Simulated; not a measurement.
**Structures of Hf₃N₄: which is lowest?**

Plane-wave DFT with scalar-relativistic PAW potentials, cutoff 500 eV, Γ-centred meshes chosen by cell and gap, Gaussian smearing with energies taken to zero width. Every cell was relaxed (cell and atoms) in a run of its own, within the symmetry of its start. Functional: r2SCAN.

Relaxed structures (starts from databases or built by putting these elements on another compound's sites):
A. Fd-3m, 14 atoms in the computed cell, a = 9.042 Å; sites (symmetry × multiplicity) Hf -43m × 8 + .-3m × 16, N .3m × 32; start: database
B. R-3m, 7 atoms in the computed cell, a = 3.395 Å, c = 25.241 Å; sites (symmetry × multiplicity) Hf -3m × 3 + 3m × 6, N 3m × 6 + 3m × 6; start: database
C. I-43d, 14 atoms in the computed cell, a = 6.708 Å; sites (symmetry × multiplicity) Hf -4.. × 12, N .3. × 16; start: database

**Question.** Rank them by energy. Could pressure change the order?

**Answer.**
| structure | group | E − E(lowest) (meV/atom) | V (Å³/atom) | gap on mesh (eV) |
| --- | --- | --- | --- | --- |
| A | Fd-3m | 0.0 | 13.20 | 1.29 |
| B | R-3m | 62 | 12.00 | 1.45 |
| C | I-43d | 69 | 10.78 | 1.35 |

A is lowest, 62 meV/atom under B. C is denser by 2.42 Å³/atom, so pressure favours it: ΔE/ΔV, with ΔE in eV and 1 eV/Å³ = 160.2 GPa, gives about 4.6 GPa for equal enthalpy if both cells were rigid, a rough figure since the two compress differently. Other structures may lie lower than all of these, and vibrations aren't counted.

Spin-orbit coupling is left out, which matters for the bands of heavy elements.

Timing: 3 timed runs behind this (r2SCAN cell relaxation; inputs of 7 to 14 atoms) needed 29 s to 11 min of wall time each, on 1 to 4 threads of various AMD EPYC and Intel Xeon processors. Launch command of the longest: `dft run input.yaml --threads 2 --pin off --max-ram 5120MiB --backend cpu --events-out ev --progress --plain --runs-dir out`. The hosts were shared, so the times are rough. The program was a development build.
